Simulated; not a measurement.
A first try at a phonon calculation by linear response of HfO2, space group Fm-3m, using the program's Python interface.

`POSCAR_hfo2`
```text
HfO2
1.0
   0.00000000    2.55750000    2.55750000
   2.55750000    0.00000000    2.55750000
   2.55750000    2.55750000    0.00000000
Hf O
1 2
Direct
   0.00000000    0.00000000    0.00000000
   0.25000000    0.25000000    0.25000000
   0.75000000    0.75000000    0.75000000
```

Run as a notebook:

**Cell 1**
```python
from pathlib import Path

import dft
from ase.io import read
import numpy as np
```

**Cell 2**
```python
atoms = read("POSCAR_hfo2", format="vasp")
structure = dft.Crystal.from_ase(atoms)
```

**Cell 3**
```python
structure.resolved().tree()["lattice"]
```
Output:
```text
((0.0, 2.5575, 2.5575), (2.5575, 0.0, 2.5575), (2.5575, 2.5575, 0.0))
```

**Cell 4**
```python
calculation = (
    structure.calculation()
    .functional("pbe")
    .basis(510)  # a bare number is in eV
    .occupations(dft.OccupationsMethod.FIXED)
    .scf(max_iterations=5)
    .kpoints(6, 6, 6)  # the mesh must be finer for metals
    .phonons("dfpt", points=[(0, 0, 0), (0.5, 0, 0)])
)
out = calculation.run(runs_dir="runs")
ph = out.phonons
```
Output:
```text
Traceback (most recent call last):
  File "<cell 4>", line 10, in <module>
    out = calculation.run(runs_dir="runs")
  ...
dft.NonConvergedError: did not converge after 5 iterations: dr2 = 1.05e-6 (threshold 1.00e-11), under the density mixer `msr1`, which `scf.mixing.algorithm: auto` chose by the deck's other keys (type `scf.mixing.algorithm: msr1` to keep it); at k-index 12, counted from 0 in this SCF's own list of k-points, the highest band that the last eigensolve's fill by count filled, 15.523098 eV, and the lowest that it left empty, 19.245781 eV, lay 3.723e0 eV apart, the closest at any k-point: where those lie closer than the levels still move from one iteration to the next, and no symmetry of the run holds them equal, such a fill need not settle, and opposed starting moments at zero total moment, or else a narrow smearing, may settle it (`scf.occupations.method`, Limitations, in the input reference); raise `scf.max_iter`, which need not help a stalled SCF, or adjust the mixing (`scf.mixing`) or, under a smearing, its width (`scf.occupations.width`, in either direction: another width is another result); this SCF holds its density and magnetisation to the symmetry operations that it keeps, and cannot end on a state that breaks one of them: if the state sought breaks one, re-run with [...]
```

Why does it end like this?

The fault: the SCF is allowed too few iterations. The change:

```diff
--- before
+++ after
@@
     .occupations(dft.OccupationsMethod.FIXED)
-    .scf(max_iterations=5)
     .kpoints(6, 6, 6)  # the mesh must be finer for metals
```

Run as a notebook:

(earlier cells as before)

In [4]:
```python
calculation = (
    structure.calculation()
    .functional("pbe")
    .basis(510)  # a bare number is in eV
    .occupations(dft.OccupationsMethod.FIXED)
    .kpoints(6, 6, 6)  # the mesh must be finer for metals
    .phonons("dfpt", points=[(0, 0, 0), (0.5, 0, 0)])
)
out = calculation.run(runs_dir="runs")
ph = out.phonons
```

In [5]:
```python
for q in ph.qpoints:
    print("q =", np.round(q.q_frac, 3), "1/cm:", " ".join(f"{w:.1f}" for w in q.omega_inv_cm))
```
```text
q = [0. 0. 0.] 1/cm: -0.0 0.0 0.0 205.9 205.9 205.9 555.3 555.3 555.3
q = [0.5 0.  0. ] 1/cm: 78.4 78.4 177.5 380.6 380.6 482.6 490.1 490.1 566.3
```

No spin polarisation was allowed. The cell isn't relaxed first, so the values belong to this volume. This is a high-temperature or high-pressure form, not the ambient phase. Spin-orbit coupling, which matters for elements this heavy, is left out. No non-analytic term is added, so at the zone centre the longitudinal optical modes of a polar crystal aren't split off. The starting cell is as deposited in a crystallographic database; the results hold for this polymorph, which needn't be the stable one. The structure is taken as given; imaginary modes can come from an unrelaxed or unstable start. Hardware and time: 33 s on 1 thread of Arm Neoverse V1, with other jobs on the host, peak memory 0.63 GiB.
